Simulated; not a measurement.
**BaSn2: all-electron results**

```
Ba Sn
1.0
     4.65200    0.00000    0.00000
    -2.32600    4.02875    0.00000
     0.00000    0.00000    5.54600
Ba Sn
1 2
Cartesian
  0.0000 0.0000 2.7730
  2.3260 1.3429 4.9744
  0.0000 2.6858 0.5716
```

Atoms are numbered in the order listed.

Structure: COD 8102994, as refined from experiment and not relaxed.

Spin–orbit coupling is left out, though it moves levels of the heavy atoms by tenths of an eV or more.

Levels of theory: DFT, PBE, all-electron LAPW, scalar-relativistic; DFT, PBE, PAW with the program's default frozen-core files, scalar-relativistic.

For LAPW: a Γ-centred 8×8×6 k mesh, Fermi–Dirac smearing of 0.08 eV, basis error target 0.5 meV/atom, no spin polarisation. PAW takes a cutoff of 420 eV at this cell. The runs share mesh, smearing and spin set-up. Values come from LAPW unless marked.

```
Bader charges (from the PAW run) : Ba1 +1.14, Sn2 -0.57 e
Volume per atom                  : 34.65 Å³
```

Task: Löwdin charges (with 0.37 e of the cell spilling out of the atomic basis, so their sizes and signs hang on that basis): what does the calculation give?

Result: Ba1 1.68, Sn2 -0.66 e.

Task: Predict this quantity. Largest force.

Result: 0.093 eV/Å on Sn2.

Task: Predict this quantity. Band gap.

Result: None at this level of theory (metallic, semimetallic, or a small gap that the functional closes).

Task: Predict this quantity. Stress xx, yy, zz (compression positive).

Result: 2.33, 2.33, 1.35 GPa.

Task: Density of states at the Fermi level (0.2 eV bin): what does the calculation give?

Result: 0.04 states/eV per cell.

Task: Predict this quantity. Pressure at this cell.

Result: 2.00 GPa.

Cost: of two timed runs behind this (inputs of 3 atoms), the shorter took 32 s of wall time and the longer 84 s, on one thread (processor not recorded). The program was a development build.
